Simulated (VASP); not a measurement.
The system is CuPd (Skaergaardite).

```
Pd Cu
1.0
     2.98800    0.00000    0.00000
     0.00000    2.98800    0.00000
     0.00000    0.00000    2.98800
Pd Cu
1 1
Cartesian
  1.4940 1.4940 1.4940
  0.0000 0.0000 0.0000
```

- Program: VASP 6.6.1
- Task: single point
- Functional: PBE
- Potentials or basis: VASP PAW PBE potentials, release 64 (Pd, Cu)
- Cutoff: 520 eV
- k mesh: 9 × 9 × 9
- Occupations: fermi-dirac, width 0.05 eV
- Spin: no spin polarisation

On this cell: pressure 4.6 GPa; largest force zero by symmetry; band gap on the k mesh none (metal or under the smearing width).

The same run follows on a disturbed copy (atoms moved at random, drawn with an rms of 0.05 Å):

```
CELL_PARAMETERS angstrom
2.98800 0.00000 0.00000
0.00000 2.98800 0.00000
0.00000 0.00000 2.98800
ATOMIC_POSITIONS crystal
Pd 0.49951 0.48933 0.50695
Cu 0.98603 0.98765 0.99459
```

What changes?

The energy (extrapolated to zero smearing) moves by +5.2 meV/atom; pressure 4.8 GPa; largest force 0.379 eV/Å; band gap on the k mesh none (metal or under the smearing width).

Forces in eV/Å, atoms in the order of the input:
```
Pd  -0.278 -0.035 -0.256
Cu   0.278  0.035  0.256
```

Stress tensor (GPa, compression positive):
```
4.72 0.03 0.22
0.03 4.86 0.03
0.22 0.03 4.74
```

Timing: of two timed runs behind this (PBE single point; inputs of 2 atoms), the shorter took 8.8 s of wall time and the longer 80 s, on one MPI rank of Intel Xeon Platinum 8488C (Sapphire Rapids). Launch command: `mpirun -np 1 vasp_std > vasp.out`. The hosts were shared with other jobs.
